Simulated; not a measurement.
## Nb2N (P-3m1): electronic heat capacity and spin susceptibility from the density of states

These are results of an electronic-structure code, DFT PBE, scalar-relativistic, plane waves, PAW, not measurements.

Cutoff 420 eV; k points 18×18×10 on the computed 3-atom cell (Γ-centred); Gaussian smearing, width 0.10 eV; no spin polarisation.

Relaxed cell: P-3m1, a = 3.142 Å, b = 3.142 Å, c = 4.845 Å, α = 90.00°, β = 90.00°, γ = 120.00°, 3 atoms in the primitive cell. Whether it is the stable form of this composition wasn't checked.

The density of states at the Fermi level is 1.130 states/eV in the cell of 3 atoms (1 formula unit; both spins, tetrahedra on a 27×27×15 mesh).

Question: What Sommerfeld coefficient and Pauli susceptibility does this give?

Answer: Per formula unit N(E_F) = 1.130 states/eV. γ = (π²/3) k_B² N(E_F) N_A = 2.357 mJ/(mol K²) per state/eV, so γ = 2.7 mJ/(mol K²), a mole of formula units. χ_P = μ_B² N(E_F) N_A = 3.23×10⁻⁵ emu/mol per state/eV gives 3.7×10⁻⁵ emu/mol. This is the bare band result: a measured γ of the same phase is as a rule larger by a factor 1 + λ from phonons and spin fluctuations, the spin part of χ is larger by the Stoner factor, and a measured χ also holds orbital and core terms. N(E_F) at one energy is sensitive to the mesh where the density of states has sharp peaks.

Spin polarisation was left out, and a magnetic state may lie lower.

Run time: a run of the PBE single point behind this (3 atoms in its input) took 78 s on one thread of Intel Xeon at 2.7 GHz, with a peak memory of 0.8 GiB. Command: `dft run input.yaml --threads 1 --pin off --max-ram 2560MiB --backend cpu --events-out ev --progress --plain --runs-dir out`. The host was shared with other jobs. The program was a development build.
